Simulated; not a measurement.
**Convergence of CaPd**

```
Ca Pd
1.0
     3.50569    0.00000    0.00000
     0.00000    3.50569    0.00000
     0.00000    0.00000    3.50569
Ca Pd
1 1
Cartesian
  0.0000 0.0000 0.0000
  1.7528 1.7528 1.7528
```

Atoms are numbered in the order listed.

The conventional cell has a = 3.506 Å, b = 3.506 Å, c = 3.506 Å, α = 90.00°, β = 90.00°, γ = 90.00°. Around Ca (atom 1) lie 8 Pd at 3.04 Å. Around Pd (atom 2) lie 8 Ca at 3.04 Å.

Structure from Materials Project entry mp-213 (possibly hypothetical), not relaxed further.

Spin polarisation is left out, and whether a magnetic state lies lower isn't shown here.

Computed with DFT, PBEsol, all-electron LAPW, scalar-relativistic.

Settings: a Γ-centred 12×12×12 k mesh, Fermi–Dirac smearing of 0.05 eV, basis error target 0.25 meV/atom, no spin polarisation. One setting is then changed at a time.

```tsv
LAPW cutoff (eV)	free energy less the base's (meV/atom)	P (GPa)
215 (base)	0.0	-1.93
150	?	-1.92
220	0.0	-1.93
400	0.0	-1.93
500	0.0	-1.93
```

(1) What belongs in the row "150", column "free energy less the base's (meV/atom)"?

Results:

(1) 1.2.

Cost: 5 timed runs behind this (inputs of 2 atoms) took 14 to 85 s of wall time each (median 30 s), on one thread of Arm Neoverse V1 (where recorded). Some hosts were shared with other jobs. The program was a development build.
